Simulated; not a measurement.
**NbSiAs: properties at the relaxed cell**

The task here is to estimate one member of a computed series from the others.

Method: DFT PBEsol, scalar-relativistic, plane waves, PAW.

1 further run of the same task is left out (set aside as unsound or not needed).

### Starting point

The structure is tetragonal, space group P4/nmm (No. 129). The conventional cell has a = 3.476 Å, b = 3.476 Å, c = 7.872 Å, α = 90.00°, β = 90.00°, γ = 90.00°. Around Nb (site symmetry 4mm) lie 4 Si at 2.65 Å and 5 As at 2.68 to 2.80 Å. Si (site symmetry -4m2) is surrounded by 4 Si at 2.46 Å and 4 Nb at 2.65 Å. As (site symmetry 4mm) has 5 Nb at 2.68 to 2.80 Å as nearest neighbours.

Structure file:

```
CELL_PARAMETERS angstrom
3.47581 0.00000 0.00000
0.00000 3.47581 0.00000
0.00000 0.00000 7.87213
ATOMIC_POSITIONS crystal
Nb 0.50000 0.00000 0.25463
Nb 0.00000 0.50000 0.74537
Si 0.00000 0.00000 0.00000
Si 0.50000 0.50000 0.00000
As 0.50000 0.00000 0.61093
As 0.00000 0.50000 0.38907
```

This cell was relaxed beforehand with the same method: volume 15.85 Å³/atom, gap on the mesh none (metal).

The first run:

File input.yaml:

```yaml
crystal:
  lattice:
    - [3.440700853, 0.0, 0.0]
    - [0.0, 3.440700853, 0.0]
    - [0.0, 0.0, 7.792612241]
  atoms:
    - { symbol: Nb, position: [0.5, 0.0, 0.2546312671] }
    - { symbol: Nb, position: [0.0, 0.5, 0.7453687329] }
    - { symbol: Si, position: [0.0, 0.0, 0.0] }
    - { symbol: Si, position: [0.5, 0.5, 0.0] }
    - { symbol: As, position: [0.5, 0.0, 0.61092658] }
    - { symbol: As, position: [0.0, 0.5, 0.38907342] }
basis:
  ecutwfc: 420
kpoints:
  mp_grid: { grid: [10, 10, 6] }
hamiltonian:
  xc: pbesol
scf:
  occupations: { method: gaussian, width: 0.1 }
output:
  forces: true
  stress: true
  eigenvalues: true
relax:
  adjacent_minimum: "off"
  f_tol: 0.01
  max_steps: 30
  cell: { stress_tol: 0.1, fix: [volume] }
```

Launch:

```bash
> dft run input.yaml --threads 1 --pin off --max-ram 2560MiB --backend cpu --events-out ev --progress --plain --runs-dir out
```

Among the steps run: The cell scaled to 0.97 of its volume; The cell scaled to 1.03 of its volume; Point at V/V0 = 0.94; Point at V/V0 = 1.06; Volume × 0.91; Volume × 1.10; The cell scaled to 0.88 of its volume.

One table of the session follows, with a row left open; its other results are not shown here.

It belongs to the step «Energy against volume». 

```
volume (Å³/atom)  energy above the lowest point (meV/atom)  pressure (GPa)
          13.949                                     148.8           28.07
          14.424                                      78.9           19.27
          14.900                                      33.1           11.78
          15.375                                         ?               ?
          15.851                                       0.0            0.00
          16.326                                       7.0           -4.60
          16.802                                      26.6           -8.48
          17.436                                      68.9          -12.69
```

Estimate the missing values for volume (Å³/atom) = 15.375.

Worked estimate for «energy above the lowest point (meV/atom)». A straight line through the neighbours (14.900, 33.1) and (15.851, 0.0) gives 33.1 + (0.0 − 33.1) × (15.375 − 14.900) / (15.851 − 14.900) = 16.6; a parabola fitted to 4 rows on both sides gives 7.8.

As computed: energy above the lowest point (meV/atom): 7.8; pressure (GPa): 5.41. In «energy above the lowest point (meV/atom)» the line misses by +8.8 and the parabola by 0.0.

Wall-clock times with 6 atoms in the input, where recorded: PBEsol fixed-volume relaxation (7 runs), 52 to 68 s each; PBEsol cell relaxation, 78 s. They ran on one thread of Arm Neoverse V2. This isn't a like-for-like benchmark. The hosts were shared, so the times are rough. The program was a development build.
